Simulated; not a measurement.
Runs of the program on CaHI. Symmetry: P4/nmm, No. 129, tetragonal system. Conventional cell: a = 4.071 Å, b = 4.071 Å, c = 8.941 Å, α = 90.00°, β = 90.00°, γ = 90.00°. I (site symmetry 4mm) has 4 Ca at 3.23 Å and 4 H at 3.55 Å as nearest neighbours. Ca (site symmetry 4mm) has 4 H at 2.49 Å as nearest neighbours. Around H (site symmetry -4m2) lie 4 Ca at 2.49 Å.

```csv
task,level,cell,cutoff (eV),points for each segment of the path,gap on the mesh (eV),pressure (GPa),relaxed volume (Å³/atom)
relaxation of cell and atoms,LDA,relaxed,420,-,3.17,0.0,21.60
relaxation of cell and atoms,r2SCAN,relaxed,500,-,(a),0.0,(c)
band structure,r2SCAN,as given,500,14,3.85,-1.4,-
relaxation of cell and atoms,PBEsol,relaxed,420,-,(b),0.0,23.09
```

Alike in all rows: potentials or basis built-in PAW; no spin polarisation; k mesh 7 × 7 × 3; smearing fermi-dirac 0.05 eV.

**Question.** Estimate the missing entries.

**Answer.** (a) 4.14; (b) 3.42; (c) 24.46.

Caveats: spin-orbit coupling is left out, which moves the levels of the heavy elements; the PAW data sets come from PBE, with cores solved anew for the run's functional, which leaves a small shift of forces and pressure; odd divisions of the mesh miss points on the zone boundary, where band edges often lie, so the gap on the mesh can be too wide (some runs); the plane-wave basis is chosen anew once the cell has moved, so the energies of steps on either side of that aren't comparable (some runs).

A k mesh can miss the band edges, and the runs leave out spin-orbit coupling on I.

Runs at the PBE level aren't shown here.

Wall-clock times with 6 atoms in the input: PBEsol cell relaxation, 26 s; LDA cell relaxation, 31 s; r2SCAN band structure, 52 s; r2SCAN cell relaxation, 76 s. They ran on 2 threads of AMD EPYC 7R43 (Zen 3). Launch command: `dft run input.yaml --threads 2 --pin off --max-ram 5632MiB --backend cpu --events-out ev --progress --plain --runs-dir out`. Each time covers all that its run computed. The hosts were shared with other jobs. The program was a development build.
